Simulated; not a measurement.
# TiAg: tuning preconditioner

Input of the first run (preconditioner auto); the others differ in this setting and in those tied to it:

input.yaml

```yaml
crystal:
  lattice:
    - [2.90381219, 0.0, 0.0]
    - [0.0, 2.90381219, 0.0]
    - [0.0, 0.0, 8.13270293]
  atoms:
    - { symbol: Ag, position: [0.512178, -0.002853, 0.629818] }
    - { symbol: Ag, position: [0.013473, 0.495691, 0.369432] }
    - { symbol: Ti, position: [0.501383, 0.021251, 0.116106] }
    - { symbol: Ti, position: [0.003884, 0.508278, 0.884613] }
hamiltonian:
  xc: pbe
  pseudopotentials: { kind: paw }
kpoints:
  mp_grid: { grid: [7, 7, 3] }
scf:
  occupations: { method: gaussian, width: 0.05 }
  mixing: { preconditioner: auto }
output:
  forces: true
  stress: true
  eigenvalues: true
```

Potentials or basis: built-in PAW.

Command:

```sh
$ dft run input.yaml --threads 8 --pin off --max-ram 65536MiB --backend cpu --events-out ev --progress --plain --runs-dir out
```

The cell isn't the ideal one: atoms moved at random, drawn with an rms of 0.05 Å.

The cell comes from a database or a generator and needn't be the stable form of this composition.

Hardware: 8 threads of Arm Neoverse N1.

```csv
preconditioner,energy less the last converged row (meV/atom),SCF cycles,wall time (s),peak memory (GiB)
auto,0.00,6,2.8,0.48
none,0.00,9,3.5,0.48
kerker,0.00,8,3.2,0.48
kerker_dos,0.00,8,3.2,0.48
resta,0.00,8,3.1,0.48
local_kerker,0.00,8,3.1,0.48
ldos,0.00,7,3.3,0.48
```

Fastest here: auto (2.8 s), level within noise with kerker, kerker_dos, resta, local_kerker, ldos; slowest of those that converged: none (3.5 s). These are single runs, one after another on one machine, so differences under about a fifth mean little.
